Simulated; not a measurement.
AlClO (Pmmn), random displacements

All numbers below come from an electronic-structure code, DFT LDA, scalar-relativistic, plane waves, PAW. Cutoff 420 eV, Γ-centred 6×6×4 k-points, Gaussian smearing of 0.05 eV. No spin polarisation. Energies are free energies at this smearing, counted from the undisturbed cell; pressure is positive in compression.

The starting cell (as given, not relaxed at this level, and it needn't be the usual structure):

```
CELL_PARAMETERS angstrom
3.61000 0.00000 0.00000
0.00000 3.62000 0.00000
0.00000 0.00000 7.67000
ATOMIC_POSITIONS crystal
Al 0.00000 0.50000 0.07000
Al 0.50000 0.00000 0.93000
Cl 0.50000 0.50000 0.30000
Cl 0.00000 0.00000 0.70000
O 0.50000 0.50000 0.94000
O 0.00000 0.00000 0.06000
```

The cell holds layers and no dispersion correction was added, so their binding is poorly described.

The atoms are displaced (Å, in the unstrained cell):

```tsv
atom	ux	uy	uz
Al1	-0.197	0.086	0.300
Al2	-0.140	-0.175	-0.064
Cl3	0.448	0.136	-0.052
Cl4	0.528	0.648	0.224
O5	-0.118	-0.300	-0.291
O6	-0.521	-0.395	-0.116
```

Strain (Voigt, engineering shear): (-0.0246, 0.0721, -0.0067, -0.0039, 0.0660, -0.1663).

(1) What are the energy change, the stress and the forces?

Results:

(1) ΔE = 1392.0 meV/atom; stress (xx, yy, zz, yz, xz, xy; compression positive) (11.17, 8.98, 40.44, -0.19, -7.94, 10.56) GPa; gap on the mesh 0.21 eV.
```tsv
atom	Fx (eV/Å)	Fy	Fz
Al1	6.83	-5.50	-8.31
Al2	0.71	-0.40	-1.69
Cl3	-7.74	-0.91	11.58
Cl4	-3.79	-3.34	-5.95
O5	2.29	3.99	6.25
O6	1.70	6.16	-1.88
```

Time and hardware: of two timed runs behind this (LDA single point; inputs of 6 atoms), the shorter needed 6.8 s of wall time and the longer 16 s, on 2 threads (processor not recorded). Launch command: `dft run input.yaml --threads 2 --pin off --max-ram 2560MiB --backend cpu --events-out ev --progress --plain --runs-dir out`. The program was a development build.
